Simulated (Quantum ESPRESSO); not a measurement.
## NdSb in Quantum ESPRESSO: convergence with density cutoff

NdSb:

```
Nd Sb
1.0
     0.00000    3.16900    3.16900
     3.16900    0.00000    3.16900
     3.16900    3.16900    0.00000
Nd Sb
1 1
Cartesian
  0.0000 0.0000 0.0000
  3.1690 3.1690 3.1690
```

| Item | Value |
| --- | --- |
| Program | Quantum ESPRESSO 7.5 |
| Task | single point |
| Functional | PBE |
| Potentials or basis | JTH 2.0 PBE |
| Cutoff | 680 eV |
| Density cutoff | 2721 eV |
| k mesh | 7 × 7 × 7 |
| Occupations | fermi-dirac, width 0.05 eV |
| Spin | collinear spin, ferromagnetic start |
| Starting moments | [3.0, 0.0] μB |

These are the settings of the first run; the series varies density cutoff, with any setting tied to it.

Hardware: 1 thread of Arm Neoverse V1 (shared host).

| density cutoff | energy less the tightest run, at zero smearing (meV/atom) | SCF cycles | CPU time (s) | peak memory (GiB) |
| --- | --- | --- | --- | --- |
| 200 Ry | -0.16 | 16 | 120 | 0.28 |
| 250 Ry | -0.11 | 16 | 130 | 0.35 |
| 300 Ry | -0.07 | 16 | 140 | 0.44 |
| 350 Ry | -0.04 | 16 | 150 | 0.53 |
| 400 Ry | -0.03 | 16 | 160 | 0.63 |
| 500 Ry | -0.01 | 16 | 170 | 0.86 |
| 600 Ry | -0.01 | 16 | 200 | 1.1 |
| 800 Ry | 0.00 | 16 | 250 | 1.6 |

Against the tightest run, the energy stays within 1 meV/atom from 200 Ry on. The tightest run that finished is the yardstick and may itself not be fully converged.

Caveat, for the tightest run too: the magnetic or orbital state may not be the lowest. The state reached can hang on the start; a lower one may exist.
